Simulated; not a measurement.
**Varying the input for KYO2**

All trials start from this input:

```yaml
crystal:
  lattice:
    - [1.7282479152, 0.9978043991, 6.1940956399]
    - [-1.7282479152, 0.9978043991, 6.1940956399]
    - [0.0, -1.9956087982, 6.1940956399]
  atoms:
    - { symbol: K, position: [0.0, 0.0, 0.0] }
    - { symbol: "Y", position: [0.5, 0.5, 0.5] }
    - { symbol: O, position: [0.22872689, 0.22872689, 0.22872689] }
    - { symbol: O, position: [0.77127311, 0.77127311, 0.77127311] }
basis:
  ecutwfc: 420
kpoints:
  mp_grid: { grid: [6, 6, 6] }
hamiltonian:
  xc: pbe
scf:
  occupations: { method: gaussian, width: 0.1 }
output:
  forces: true
  stress: true
  eigenvalues: true
```

Command:

```bash
dft run input.yaml --threads 1 --pin off --max-ram 1331MiB --backend cpu --events-out ev --progress --plain --runs-dir out
```

The run converges in 6 SCF iterations on 32 irreducible k-points: pressure 2.04 GPa, largest force 0.069 eV/Å, gap on the sampled k-points 4.06 eV.

The inputs are trials, many of them unsound on purpose. Their numbers show the effect of the settings and aren't properties of the material. Each trial's input is given as a difference from the reference's; energies are extrapolated to zero smearing where there is one, and pressure is positive in compression. Charged cells sit in a uniform background, and their pressures hang on that convention.

Question: Trial 1:

```diff
 basis:
-  ecutwfc: 420
+  ecutwfc: 0
+  ecutrho_ratio: 10
 kpoints:
-  mp_grid: { grid: [6, 6, 6] }
+  mp_grid: { grid: [3, 3, 3] }
 hamiltonian:
-  xc: pbe
+  xc: r2scan
 scf:
-  occupations: { method: gaussian, width: 0.1 }
+  occupations: { method: methfessel_paxton, width: 0.054 }
+  mixing: { beta: 0.059, ndim: 2 }
+  max_iter: 71
 output:
+  dos: { projected: true }
+  efg: {}
```

How does this run end?

Answer: The program refuses the input:

```text
Error: invalid value for `basis.ecutwfc`: must be finite and > 0; got 0 eV
```

Next try, with these keys changed back:

```diff
 basis:
-  ecutwfc: 0
+  ecutwfc: 500
```

The run converges in 9 SCF iterations on 6 irreducible k-points: pressure 0.09 GPa, largest force 0.010 eV/Å, gap on the sampled k-points 4.90 eV. It warns that field gradients leave spin–orbit coupling out.

Question: Trial 2:

```diff
 crystal:
   atoms:
-    - { symbol: "Y", position: [0.5, 0.5, 0.5] }
+    - { symbol: "Y", position: [0.5, 0.5, 0.5], spin: 3.0 }
+total_charge: -1
 basis:
-  ecutwfc: 420
+  ecutwfc: "34 Ry"
 kpoints:
-  mp_grid: { grid: [6, 6, 6] }
+  mp_grid: { kspacing: 1.2 }
 scf:
+  lower_state_search: "off"
+  n_extra_bands: 12
+  mixing: { algorithm: msr1, ndim: 2, preconditioner: ldos }
+  initial_density: { chi_scale: 0, normalization: atom }
+  max_iter: 61
 output:
+  populations: true
+magnetization:
+  spin_polarized: true
```

What happens?

Answer: The run converges in 20 SCF iterations on 4 irreducible k-points: pressure -9.69 GPa (with the neutralising background of the charged cell), largest force 0.620 eV/Å, gap on the sampled k-points 0.89 eV, cell moment 0.00 μB. It warns that the count of filled bands differs between k-points; that the starting moments were lost.

Question: Trial 3:

```diff
 basis:
-  ecutwfc: 420
+  ecutwfc: "12 Ha"
```

What happens?

Answer: The run converges in 7 SCF iterations on 32 irreducible k-points: energy 97.5 meV per atom above the reference, pressure 2.14 GPa, largest force 0.067 eV/Å, gap on the sampled k-points 4.06 eV. It warns that the cutoff lies under the recommended one, 420 eV for these potentials.

Question: Trial 4:

```diff
 basis:
-  ecutwfc: 420
+  ecutwfc: 30
+  ecutrho_ratio: 3
 kpoints:
-  mp_grid: { grid: [6, 6, 6] }
+  mp_grid: { kspacing: 0.67 }
+  band_path: { path: [VBM, CBM], npoints: 5 }
 hamiltonian:
-  xc: pbe
+  xc: lda
 scf:
+  max_iter: 67
 output:
+  polarization: {}
```

What happens?

Answer: The program refuses the input:

```text
Error: output.polarization with scf.occupations: <smearing|tetrahedron|explicit> — the Berry phase is that of a manifold of filled bands, the same in number at every k-point — a smearing, tetrahedron or explicit fill defines no such manifold; use scf.occupations.method: fixed on an insulating deck
```

Next try, with these keys changed back:

```diff
 kpoints:
-  mp_grid: { kspacing: 0.67 }
+  mp_grid: { grid: [6, 6, 6] }
```

The message stays the same; the change is kept.

Next try, with these keys changed back:

```diff
 output:
-  polarization: {}
```

The run converges in 9 SCF iterations on 32 irreducible k-points: pressure -1035 GPa (unreliable at so low a cutoff), largest force 32.844 eV/Å (unreliable too), no gap. It warns that the cutoff lies under the recommended one, 420 eV for these potentials.

Question: Trial 5:

```diff
 basis:
-  ecutwfc: 420
+  ecutwfc: "19 Ry"
 scf:
-  occupations: { method: gaussian, width: 0.1 }
+  occupations: { method: tetrahedron }
+  n_extra_bands: 20
+  convergence: { dr2_threshold: "1e-2 eV" }
```

What does the program give?

Answer: The run converges in 4 SCF iterations on 32 irreducible k-points: energy 766 meV per atom above the reference, pressure 1.80 GPa, largest force 0.152 eV/Å, gap on the sampled k-points 4.10 eV. It warns that the printed bands weren't solved further after the SCF; that the cutoff lies under the recommended one, 420 eV for these potentials; that the SCF threshold is loose for the forces; that the SCF threshold is loose for the stress; that forces and stress under tetrahedra may miss the energy's slope.